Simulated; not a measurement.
# What moves the field gradients of Ta2O5?

Cell of run 1: a Materials Project structure (computed, not necessarily an observed phase).

```
CELL_PARAMETERS angstrom
3.83413 0.00000 0.00000
-0.00073 3.86889 0.00000
-1.91078 -0.85570 21.11611
ATOMIC_POSITIONS crystal
Ta 0.30426 0.90768 0.59757
Ta 0.70715 0.08009 0.40250
Ta 0.95086 0.97535 0.90945
Ta 0.04195 0.00992 0.09049
Ta 0.38304 0.95813 0.77827
Ta 0.60437 0.03077 0.22176
O 0.36226 0.45392 0.78114
O 0.58261 0.53301 0.21905
O 0.79280 0.90584 0.57725
O 0.21677 0.08165 0.42270
O 0.42900 0.97255 0.88371
O 0.54573 0.01381 0.11615
O 0.88890 0.95830 0.80393
O 0.08513 0.02766 0.19601
O 0.35062 0.92779 0.68763
O 0.66141 0.05897 0.31254
O 0.92162 0.47686 0.90794
O 0.01576 0.50953 0.09181
O 0.02146 0.99387 0.99985
O 0.29412 0.40543 0.58215
O 0.71410 0.58288 0.41811
```

Atom numbers follow the list; atoms alike are taken as one site, whose name carries the number of the first.

All runs are DFT with the program (plane waves and PAW, scalar-relativistic unless spin–orbit coupling is named, Γ-centred meshes, Fermi–Dirac smearing where given) in this cell.

Run 1: PBE, gradients read without the response of the cores, atoms as given; 420 eV, 5×5×1 k-points, smearing 0.02 eV.
Run 2: r2SCAN, gradients read without the response of the cores, atoms as given; 500 eV, 5×5×1 k-points, smearing 0.02 eV.
Run 3: PBE with spin–orbit coupling, gradients read without the response of the cores, atoms as given; 420 eV, 5×5×1 k-points, smearing 0.02 eV.

| run | Ta1 V_zz (η) | Ta3 V_zz (η) | Ta4 V_zz (η) | Ta5 V_zz (η) | Ta6 V_zz (η) |
| --- | --- | --- | --- | --- | --- |
| 1 | 49.0 (0.18) | -37.5 (0.23) | -38.1 (0.25) | -37.8 (0.25) | -38.4 (0.26) |
| 2 | 49.3 (0.18) | -37.0 (0.25) | -37.6 (0.26) | -37.3 (0.27) | -37.9 (0.27) |
| 3 | ? | ? | ? | ? | ? |

V_zz in 10²¹ V/m²; 5 of the 21 sets of like atoms are followed.

Task: Estimate the row of run 3.

Result: Ta1: 49.3 (0.18); Ta3: -37.8 (0.23); Ta4: -38.4 (0.24); Ta5: -38.1 (0.26); Ta6: -38.7 (0.26). It lies nearest to run 1, from whose tensors on these sites it differs by 0.34 at most (largest principal value of the difference, on Ta1). Taken one at a time, the functional (r2SCAN with its higher cutoff) moves the tensors on these sites by up to 0.55 (largest principal value of the change, on Ta4), spin–orbit coupling by 0.34 (Ta1).

The cell isn't the equilibrium one in run 2 (calculated pressure -6 GPa), and the entry's cell may itself be off.

Time and hardware: 3 timed runs behind this (inputs of 21 atoms) took 29 s to 4.1 min of wall time each, on one thread of Intel Xeon 6975P-C (Granite Rapids). Launch command: `dft run input.yaml --threads 1 --pin off --max-ram 3072MiB --backend cpu --events-out ev --progress --plain --runs-dir out`. The hosts were shared, and the program was a development build.
